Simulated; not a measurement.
# AlN (P6_3mc): projected density of states

Aim: a projected density of states, for AlN (P6_3mc), run from a script.

The COD entry's cell or inner coordinates are ideal or old and differ from later refinements, so a difference from it is no clean test against experiment.

Program: an electronic-structure code, driven from Python. Level of theory: DFT PBE, plane waves, PAW. These are calculated values, not measurements.

**Measured values to compare with.**

“Self-assembly of well-separated AlN nanowires directly on sputtered metallic TiN films”, 2019, arxiv:1910.07391 quotes, for a bulk crystal of AlN at 10 K: band gap 6.034 eV (an exciton energy, a little under the gap).

The runs below are set against these values where they give the same quantity.

### 1 The structure

It takes space group P6_3mc (No. 186, hexagonal). Conventional cell: a = 3.113 Å, b = 3.113 Å, c = 4.981 Å, α = 90.00°, β = 90.00°, γ = 120.00°. Al (site symmetry 3m) is surrounded by 4 N at 1.89 Å. Around N (site symmetry 3m) lie 4 Al at 1.89 Å.

No structure file is read: the coordinates are typed or built in the script.

### 2 The code

Contents of aln.py:

```python
"""Projected density of states of AlN."""

import dft as az
import numpy as np


def main() -> None:
    vectors = np.array([
        [3.113, 0.0, 0.0],
        [-1.5565, 2.69593708, 0.0],
        [0.0, 0.0, 4.981],
    ])
    cell = (
        az.Lattice.of(vectors)
        .atom("Al", [1 / 3, 2 / 3, 0.0])
        .atom("Al", [2 / 3, 1 / 3, 0.5])
        .atom("N", [1 / 3, 2 / 3, 0.38])
        .atom("N", [2 / 3, 1 / 3, 0.88])
    )

    setup = (
        cell.calculation()
        .functional("PBE")
        .basis(450)
        .kpoints(7, 7, 4)
        .occupations(az.OccupationsMethod.FIXED)
        .scf(extra_bands=14)
        .density_of_states(projected=True, energy_step=0.05)
    )
    history = []
    result = setup.session().plan().execute(on_event=lambda event: history.append(event["data"]["dr2_ev"]) if event["event"] == "scf_iter" else None)
    rep = result.report
    print("density residual by iteration (eV):", " ".join(f"{value:.1e}" for value in history[:40]))

    dos = result.density_of_states()
    energy = np.asarray(dos.energies_ev) - dos.fermi_ev
    curves = {}
    for site in result.projected_density_of_states().sites:
        for shell in site.shells:
            weight = sum(np.sum(curve.g_bin_mean_per_ev, axis=0) for curve in shell.curves)
            name = f"{site.species} {shell.label}"
            curves[name] = curves.get(name, 0) + weight

    print("E-EF   " + " ".join(f"{name:>8s}" for name in curves))
    for e in np.arange(-8, 6 + 0.1, 1.0):
        print(f"{e:5.1f}  " + " ".join(f"{np.interp(e, energy, g):8.3f}" for g in curves.values()))


if __name__ == "__main__":
    main()
```

### 3 Launch

Command:

```bash
> python aln.py
```

Output:

```text
density residual by iteration (eV): 1.3e-04 2.2e-05 8.6e-06 4.4e-08 2.3e-09 3.3e-11
E-EF      Al 3S    Al 3P     N 2S     N 2P
 -8.0     0.000    0.000    0.000    0.000
 -7.0     0.000    0.000    0.000    0.000
 -6.0     0.000    0.000    0.000    0.000
 -5.0     0.386    0.492    0.078    1.650
 -4.0     0.200    0.197    0.090    1.035
 -3.0     0.102    0.257    0.054    1.109
 -2.0     0.089    0.411    0.031    2.138
 -1.0     0.063    0.552    0.020    4.860
  0.0     0.000    0.000    0.000    0.004
  1.0     0.000    0.000    0.000    0.000
  2.0     0.000    0.000    0.000    0.000
  3.0     0.000    0.000    0.000    0.000
  4.0     0.000    0.000    0.000    0.000
  5.0     0.014    0.007    0.019    0.004
  6.0     0.124    1.169    0.367    0.267
```

Wall time 2.1 s (1 thread of Arm Neoverse V2, shared host); peak memory 0.35 GiB.

Lines on the test bed's own set-up are left out of the output.

### 4 The run's own record

From the engine's report, whether the script printed it or not:

| item | value |
| --- | --- |
| SCF cycles in all | 6 |
| k-points solved | 24 |
| plane waves | 929 |
| bands | 22 |
| valence electrons | 16 |
| free energy (eV) | -1848.50547 |
| Fermi level (eV) | 7.119 |
| lowest empty less highest filled level on the mesh, by band count (eV) | 4.214 |

### 5 Density of states

From dos.tsv among the run's results, states per cell in windows of 2 eV from the Fermi level (on a coarse mesh the curve is spiky, and it ends where the bands solved end):

| from | to | states |
| --- | --- | --- |
| -10 | -8 | 0.00 |
| -8 | -6 | 0.00 |
| -6 | -4 | 3.12 |
| -4 | -2 | 3.28 |
| -2 | 0 | 5.60 |
| 0 | 2 | 0.00 |
| 2 | 4 | 0.00 |
| 4 | 6 | 0.96 |
| 6 | 8 | 3.03 |

### 6 Outcome

| quantity | value |
| --- | --- |
| free energy | -1848.5055 eV (-462.1264 eV/atom) |
| gap on the mesh | 4.21 eV |

**Reading.** On the mesh the gap is 4.21 eV; the true edges may lie between its points. A measured gap of AlN is 6.034 eV (an exciton energy, a little under the gap; 10 K; quoted in “Self-assembly of well-separated AlN nanowires directly on sputtered metallic TiN films”, 2019, arxiv:1910.07391); the calculated 4.21 eV misses it by -30.2 %. 2 values of this kind are on record (6.034 to 6.0343 eV); this one was drawn at random. Semilocal functionals underestimate gaps, which is the main cause of such a shortfall; excitons and temperature, left out, lower measured gaps and so can't explain it. Notes:
- Along an axis with an odd division the mesh misses the point at one half; a gap read on a finite mesh is an upper bound on this functional's gap.
- Of the deposited cell: the entry's cell lengths or inner coordinates differ somewhat from later room-temperature determinations.
- The crystal has a gap of about 4.21 eV on the mesh; bins of finite width blur the band edges.
- Curves are summed over the cell's atoms. Only shells that the potentials hold have channels, so projections don't add up to the total, least of all where a shell is missing (p of most metals); heights and places of peaks move with the mesh.
- The density of states is complete only as far up as bands were computed.
